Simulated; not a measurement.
# CdIn2Se4: the cell at several levels of theory

How does the equilibrium cell of CdIn2Se4 in the database structure depend on the functional? It is relaxed with PBE, r2SCAN and PBEsol.

Code: an electronic-structure code. PAW datasets, plane waves, zero pressure. The values are computed, spin-unpolarised, and not measurements.

## (1) The structure to begin with

Space group I-4 (No. 82), tetragonal; a = 5.941 Å, c = 11.680 Å in the conventional setting, 29.45 Å³ an atom. Around Cd lie 4 Se at 2.67 Å; around In lie 4 Se at 2.61 Å; around Se lie 2 In at 2.61 Å and 1 Cd at 2.67 Å.

As a file:

```
Cd In Se
1.0
    -2.97069    2.97069    5.83984
     2.97069   -2.97069    5.83984
     2.97069    2.97069   -5.83984
Cd In Se
1 2 4
Cartesian
  0.0000 0.0000 0.0000
  0.0000 0.0000 5.8398
  2.9707 0.0000 2.9199
  1.4096 4.3261 1.5889
  1.3554 1.5611 4.2510
  1.6152 1.4096 -1.5889
  1.5611 -1.3554 7.4287
```

## (2) Relaxation with PBE

input.yaml reads:

```yaml
crystal:
  lattice:
    - [-2.9706889697, 2.9706889697, 5.8398374979]
    - [2.9706889697, -2.9706889697, 5.8398374979]
    - [2.9706889697, 2.9706889697, -5.8398374979]
  atoms:
    - { symbol: Cd, position: [0.0, 0.0, 0.0] }
    - { symbol: In, position: [0.5, 0.5, 0.0] }
    - { symbol: In, position: [0.25, 0.75, 0.5] }
    - { symbol: Se, position: [0.86417247, 0.37328029, 0.96537919] }
    - { symbol: Se, position: [0.62671971, 0.5920989, 0.49089218] }
    - { symbol: Se, position: [0.10120672, 0.13582753, 0.50910782] }
    - { symbol: Se, position: [0.4079011, 0.89879328, 0.03462081] }
kpoints:
  mp_grid: { grid: [6, 6, 6] }
hamiltonian:
  xc: pbe
scf:
  occupations: { method: fermi_dirac, width: 0.02 }
relax:
  f_tol: 0.005
  cell: {}
```

Run with:

```bash
$ dft run input.yaml --threads 2 --pin off --max-ram 18432MiB --backend cpu --events-out ev --progress --plain --runs-dir out
```

Further steps of the session: Relaxing with r2SCAN; Relaxing with PBEsol.

What does the calculation give? Wanted: for each run, a; c; volume; space group; SCF geometries.

**Answer**, as computed:

| level | a (Å) | c (Å) | volume (Å³/atom) | space group | SCF geometries |
| --- | --- | --- | --- | --- | --- |
| PBE | 6.004 | 11.795 | 30.372 | I-4 | 6 |
| r2SCAN | 5.941 | 11.659 | 29.395 | I-4 | 6 |
| PBEsol | 5.851 | 11.528 | 28.186 | I-4 | 5 |

**Reading.** From the start to the first minimum the volume moved by +3.1 %. The volume runs from PBEsol (least) to PBE (most), a spread of 7.8 %, or 2.5 % in length if all axes shared it alike.

Wall-clock times with 7 atoms in the input: PBEsol relaxation, 81 s; PBE relaxation, 96 s; r2SCAN relaxation, 2.7 min. They ran on 2 threads of AMD EPYC 7R13 (Zen 3). Each time covers all that its run computed. The hosts were shared, so the times are rough. The program was a development build.
